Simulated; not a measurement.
**RbAuI3, a database entry at a rescaled volume**

```xyz
10
Lattice="3.3907 3.9884 5.9353 3.3907 -3.9884 5.9353 8.7743 0.0000 0.0000" Properties=species:S:1:pos:R:3 pbc="T T T"
Au    0.0000    0.0000    0.0000
Au    7.7779    0.0000    5.9353
Rb   11.6757    0.0000    8.6987
Rb    3.8801    0.0000    3.1718
I     5.2324   -2.1187    6.3593
I    10.3235   -2.1187    5.5113
I    10.3235    2.1187    5.5113
I     5.2324    2.1187    6.3593
I     7.9409    0.0000    8.5131
I     7.6149    0.0000    3.3575
```

The numbers come from plane-wave PAW DFT: PBE, no spin polarisation, 420 eV, 5×5×5 Γ-centred k points, fermi-dirac occupations (width 0.1 eV). Nothing was relaxed.

(1) What is the band gap?

(2) What do density and ELF say about some of the short contacts?

(3) Is the cell too large or too small?

(4) What is the formation energy?

Origin: a database entry at a rescaled volume. Caveats: no spin-orbit coupling, which can shift this gap by tenths of an eV.

## Answers

(1) The gap is 0.76 eV, indirect (the least direct gap found is 0.84 eV). A semilocal functional usually gives too small a gap.

(2) Au–I at 2.58 Å: least valence density 0.56 e/Å³ and ELF 0.47 there. Rb–I at 3.74 Å: least valence density 0.06 e/Å³ and ELF 0.04 there, a closed-shell (ionic or weak) contact. These are pseudo-fields; inside the PAW spheres they differ from the all-electron ones.

(3) The pressure is 1.1 GPa (compression positive), so with the atoms held at these fractions the cell would first expand.

(4) -0.68 eV an atom against the elements' usual phases (free molecules for gases, crystals otherwise, with no correction for O₂ or N₂), so it is bound against them; other compounds may still compete. Relaxing would lower it.

The run behind this (10 atoms in its input) took 5 min (wall time) on one thread (processor not recorded). The program was a development build.
